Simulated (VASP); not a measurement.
## Al2O3: single point with PBE

Crystal: Al2O3.

```xyz
5
Lattice="1.5008 0.8665 5.7667 -1.5008 0.8665 5.7667 0.0000 -1.7330 5.7667" Properties=species:S:1:pos:R:3 pbc="T T T"
Al    0.0000    0.0000    5.3066
Al    0.0000    0.0000   13.9623
O     0.0000    0.0000    3.3475
O     0.0000    0.0000    7.2293
O     0.0000    0.0000   16.8128
```

Measurements of this composition are mostly on another form, of space group No. 167.

```
Program             : VASP 6.6.1
Task                : single point
Functional          : PBE
Potentials or basis : VASP PAW PBE potentials, release 64 (Al, O)
Cutoff              : 520 eV
k mesh              : 10 × 10 × 10
Occupations         : fermi-dirac, width 0.05 eV
Spin                : no spin polarisation
```

* Pressure: 7.7 GPa
* Largest force: 0.077 eV/Å
* Band gap on the k mesh: 4.30 eV, direct

Forces in eV/Å, atoms in the order of the input:
```
Al   0.000  0.000  0.001
Al   0.000  0.000 -0.021
O    0.000  0.000  0.077
O    0.000  0.000 -0.048
O    0.000  0.000 -0.009
```

Stress tensor (GPa, compression positive):
```
8.07 0.00 0.00
0.00 8.07 0.00
0.00 0.00 6.82
```

Levels at points of the mesh, in eV from the valence-band top:
```
           k point  band 8  band 9  band 10  band 11  band 12  band 13  band 14  band 15  band 16  band 17
(0.00, 0.00, 0.00)   -1.90   -1.90    -1.02    -1.02     0.00     4.30     7.71     7.87    12.54    12.54
(0.50, 0.00, 0.00)   -3.00   -2.91    -2.34    -1.14    -0.89     6.95     8.13     9.60    11.62    12.49
(0.50, 0.50, 0.00)   -2.63   -2.56    -2.36    -1.42    -1.19     6.76     8.22     9.21    11.89    12.64
(0.50, 0.50, 0.50)   -1.83   -1.83    -1.81    -1.08    -1.08     5.78     6.48     7.69    12.47    12.47
```

Run time: 8 min on 1 thread of Intel(R) Xeon(R) Platinum 8175M CPU @ 2.50GHz (Skylake/Cascade Lake), on a shared host, peak memory 0.33 GiB.

A k mesh can miss the band edges. PBE gaps usually lie below the measured ones, often by a third to a half.
